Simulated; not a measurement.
The following input was run with an electronic-structure code.

```yaml
crystal:
  lattice:
    - [3.8990118594, 0.0, 0.0]
    - [0.0, 3.8990118594, 0.0]
    - [0.0, 0.0, 3.8990118594]
  atoms:
    - { symbol: Ni, position: [0.0, 0.0, 0.0], spin: 0.7 }
    - { symbol: Pt, position: [0.0, 0.5, 0.5], spin: 0.14 }
    - { symbol: Pt, position: [0.5, 0.0, 0.5], spin: 0.14 }
    - { symbol: Pt, position: [0.5, 0.5, 0.0], spin: 0.14 }
basis:
  ecutwfc: 420
kpoints:
  mp_grid: { grid: [12, 12, 12] }
hamiltonian:
  xc: pbesol
scf:
  occupations: { method: gaussian, width: 0.1 }
output:
  forces: true
  stress: true
  eigenvalues: true
  populations: true
  write_density: true
  write_potential: true
  elf: true
  volumetric_format: npy
magnetization:
  spin_polarized: true
```

Run as
```bash
dft run input.yaml --threads 1 --pin off --max-ram 2560MiB --backend cpu --events-out ev --progress --plain --runs-dir out
```

Level of theory: DFT PBEsol, scalar-relativistic, plane waves, PAW.

From the run's log, abridged (final results; tables in files aren't shown):

```
SCF 1 converged in 14 iterations: F = -42956.545291 eV  dr2 = 4.37e-9
SCF converged after 14 iterations
Magnetization: 1.0863 μB (36.5431 up, 35.4569 down)
Absolute magnetization: 1.1826 μB (∫|ρ↑−ρ↓|, with the PAW one-centre terms)
Spin contamination: 0.0266 ħ² per cell (⟨S²⟩ above its minimum at these occupations)
Per-site moments (μB) at R_I (Å): [(0.70542729, 1.13726981), (0.14117012, 1.13726981), (0.14117012, 1.13726981), (0.14117012, 1.13726981)]
Free energy (F): -42956.545291 eV
Harris-Foulkes:  -42956.545291 eV  (|F-HF|=3.99e-9)
Internal energy: -42956.508872 eV  (E = F + TS)
E sigma→0 (E₀):  -42956.527082 eV
Entropy (-TS):   -0.036419 eV (-9.105 meV/atom)
Fermi energy:    20.713717 eV
--- Per-component energies (eV) ---
  E_band       = -756.042914
  E_kinetic    = 2189.644192
  E_local      = -8249.113201  (includes V_loc(G=0)·N_el)
  E_nonlocal   = 1249.043612
  E_hartree    = 3234.604045
  E_xc         = -862.741176
  E_vxc        = -1012.891653  (∫ρ·V_xc dr)
  E_paw        = -29546.684175  (= ΣΔE_a)
  E_vpaw       = -1401.931836  (= ΣTr[D̂ρ^β])
  E_aug_tail   = 0.001112  (compensation charges beyond the density's cutoff)
  E_ewald      = -10972.321513
  E_core_change = 1.058232  (= ΣΔE_core)
  E_smearing   = -0.036419  (= −TS)
--- Forces (eV/Å), atoms counted from 1 ---
  atom   1  Ni     0.00000000     0.00000000     0.00000000
  atom   2  Pt     0.00000000     0.00000000     0.00000000
  atom   3  Pt     0.00000000     0.00000000     0.00000000
  atom   4  Pt     0.00000000     0.00000000     0.00000000
--- Stress (GPa, compression-positive) ---
      -13.496768       0.000000       0.000000
        0.000000     -13.496768       0.000000
        0.000000       0.000000     -13.496768
  P = ⅓ Tr σ = -13.4968 GPa (-134.968 kbar)
--- Band table (eV; the first three rows and the last of 168) ---
  k-point 0 ↑: bands = ["-82.3284", "-77.8080", "-77.7720", "-77.7720", "-42.8663", "-42.8663", "-42.8663", "-32.1538", "-32.1538", "-32.1538", "-31.9103", "-31.9103", "-31.9103", "-31.8136", "-31.8136", "-31.8136", "11.0496", "13.7764", "14.7728", "14.7728", "14.7728", "14.7990", "14.7990", "17.6921", "17.6921", "17.6921", "19.3345", "19.3345", "20.3546", "20.3546", "20.3676", "20.3676", "20.3676", "20.9216", "21.3419", "21.3419", "21.3419", "22.5585", "22.5585", "22.5585", "29.0942", "29.0942", "29.8179", "31.5621"]
  k-point 1 ↑: bands = ["-82.3284", "-77.8074", "-77.7725", "-77.7720", "-42.8663", "-42.8663", "-42.8663", "-32.1507", "-32.1507", "-32.1485", "-31.9112", "-31.9112", "-31.9105", "-31.8196", "-31.8160", "-31.8160", "11.1394", "13.8351", "14.8021", "14.8170", "14.8243", "14.8243", "14.8715", "17.6460", "17.7190", "17.7190", "19.2855", "19.3518", "20.1677", "20.1677", "20.2779", "20.3278", "20.3659", "20.8422", "20.9633", "20.9633", "21.3421", "22.1047", "23.1058", "23.1058", "29.0559", "29.1399", "30.1004", "31.6242"]
  k-point 2 ↑: bands = ["-82.3284", "-77.8059", "-77.7741", "-77.7720", "-42.8663", "-42.8662", "-42.8662", "-32.1418", "-32.1418", "-32.1328", "-31.9140", "-31.9140", "-31.9111", "-31.8372", "-31.8224", "-31.8224", "11.4040", "14.0031", "14.8622", "14.8870", "14.9777", "14.9777", "15.0829", "17.5154", "17.7955", "17.7955", "19.1362", "19.4026", "19.5929", "19.5929", "20.0676", "20.2336", "20.3616", "20.5021", "20.5021", "20.6264", "21.0705", "21.3427", "24.0724", "24.0724", "28.7496", "28.9487", "31.3471", "31.6090"]
  k-point 83 ↓: bands = ["-81.4818", "-77.7014", "-77.7014", "-77.7014", "-42.0409", "-42.0409", "-42.0409", "-32.2104", "-31.9746", "-31.9746", "-31.9746", "-31.7794", "-31.7794", "-31.6882", "-31.6882", "-31.6882", "14.1311", "14.1673", "14.1673", "14.1673", "17.0341", "17.0341", "17.0341", "17.8696", "17.8696", "17.8696", "18.4772", "18.4772", "20.3191", "20.3191", "20.3191", "20.3705", "20.7529", "20.7529", "20.7529", "20.7841", "20.7841", "21.0078", "21.0078", "21.0078", "26.1047", "26.1047", "26.1047", "27.2219"]
--- Löwdin populations: 4 sites ---
  site symbol q [e]    m [muB]
     0     Ni     17.5778     0.6771
     1     Pt     17.9171     0.1491
     2     Pt     17.9171     0.1491
     3     Pt     17.9171     0.1491
  spilling = 0.009318 (of n_electrons = 72.000000)
```

Self-consistency was reached.

Time: 87 s on 1 thread of AMD EPYC (Zen 3) (shared host), peak memory 0.6 GiB.

Spin-orbit coupling is left out, which matters for the bands of heavy elements.